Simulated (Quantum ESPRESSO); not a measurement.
## SnS2 (Berndtite-2T) under changes of volume

One of the cells (22.432 Å³/atom); the others are scaled copies at fixed shape and fractional positions:

```xyz
3
Lattice="3.6390 0.0000 0.0000 -1.8195 3.1515 0.0000 0.0000 0.0000 5.8680" Properties=species:S:1:pos:R:3 pbc="T T T"
Sn    0.0000    0.0000    0.0000
S     1.8195    1.0505    4.4010
S     0.0000    2.1010    1.4670
```

```yaml
Program: Quantum ESPRESSO 7.5
Functional: PBE
Potentials_or_basis: PseudoDojo 0.4.1 SR PBE standard
Cutoff: 980 eV
Density_cutoff: 3918 eV
k_mesh: 8 × 8 × 5
Occupations: fermi-dirac, width 0.05 eV
Spin: no spin polarisation
```

```csv
volume (Å³/atom),energy over the lowest point (meV/atom),pressure (GPa),gap on the mesh (eV),largest force (eV/Å)
21.086,81.74,11.1,1.58,0.976
21.535,54.03,8.7,1.53,0.727
21.983,32.78,6.5,1.49,0.498
22.432,17.32,4.6,1.44,0.287
22.880,?,?,?,?
23.329,1.44,1.2,1.36,0.086
23.778,0.00,-0.2,1.32,0.250
```

Question: What does the run at 22.880 Å³/atom give?

Answer: Energy over the lowest point 7.05 meV/atom; pressure 2.8 GPa; gap on the mesh 1.40 eV; largest force 0.093 eV/Å.

Worked out: A Birch-Murnaghan fit of order 3 (a polynomial in V^(-2/3)) to the other rows has its minimum at 23.72 Å³/atom with B0 = V·E''(V) = 72 GPa and B' = 4.7 at fixed shape and positions, which overstates the stiffness. It gives 7.06 meV/atom at 22.880 Å³/atom, against the run's 7.05, and -dE/dV = 2.8 GPa, against 2.8. A straight line through the other rows of the gap, of slope -2.16 eV per unit of ln V, gives 1.40 eV, against the run's 1.40.

Energies are extrapolated to zero smearing.

Caveats: spin-orbit coupling is left out, which moves the levels of the heavy elements; an odd mesh through Γ misses points on the zone boundary, where band edges often lie; this functional lacks dispersion, which binds the layers, so the pressure and a relaxed spacing across them are unreliable.

Timing: 7 timed runs behind this (PBE single point; inputs of 3 atoms) needed 57 to 67 s of wall time each (median 63 s), on one thread of Arm Neoverse V1. Launch command: `OMP_NUM_THREADS=1 pw.x -in pw.in > pw.out`. The hosts were shared with other jobs, which can slow a run.
